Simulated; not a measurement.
Calculated ¹¹⁵In NMR of the central transition for ZnIn2O4

Cell: a computed structure from the Materials Project (it need not be an observed phase).

Space group Fd-3m:1 (No. 227); a = 9.0552 Å.

```csv
site,Wyckoff,site symmetry,x,y,z
Zn,8a,-43m,0.7500,0.7500,0.2500
In,16d,.-3m,0.3750,0.3750,0.6250
O,32e,.3m,0.8811,0.8811,0.3811
```

One atom of each set is listed; the run and its k-mesh use a cell of 14 atoms with edges of 6.40, 6.40, 6.40 Å.

Computed with an electronic-structure code: DFT, PBE, plane waves and PAW, scalar-relativistic, 420 eV cutoff, Γ-centred 5×5×5 k-points, Fermi–Dirac smearing 0.02 eV.

¹¹⁵In has I = 9/2 and Q = 772.0 mb (Pyykkö 2018); at 14.1 T its Larmor frequency is ν₀ = 132.3 MHz (from the bare nuclear moment; shielding lowers the observed one by a per cent or two). Only the quadrupole interaction is simulated: positions count from each site's isotropic chemical shift, and J coupling is left out, as are shift anisotropy and dipolar coupling, which fast spinning averages.

(1) What does the ¹¹⁵In spectrum (fast magic-angle spinning) show for each site?

## Answers

(1) 

```
site    first shell  C_Q (MHz)     η  P_Q (MHz)  δ_QIS (ppm)  breadth (kHz)
  In  6 O at 2.21 Å      -22.8  0.00       22.8        -41.3           11.7
```

δ_QIS = −(ν_Q²/30ν₀²)[I(I+1) − 3/4](1 + η²/3) × 10⁶ ppm with ν_Q = 3|C_Q|/[2I(2I−1)]; it falls as 1/B₀² in ppm, and the breadth as 1/B₀ in kHz.

An axis of threefold or higher order runs through In, so V_zz lies along it and η is zero.

Without spin–orbit coupling (the program notes it for In) the gradients can shift by some per cent, and by up to a factor of two, as the program warns.

Timing: the run behind this (14 atoms in its input) took 19 s on one thread of Intel Xeon Platinum 8259CL (Skylake/Cascade Lake), with a peak memory of 0.67 GiB. Launch command: `dft run input.yaml --threads 1 --pin off --max-ram 2560MiB --backend cpu --events-out ev --progress --plain --runs-dir out`. The host was shared, and the program was a development build.
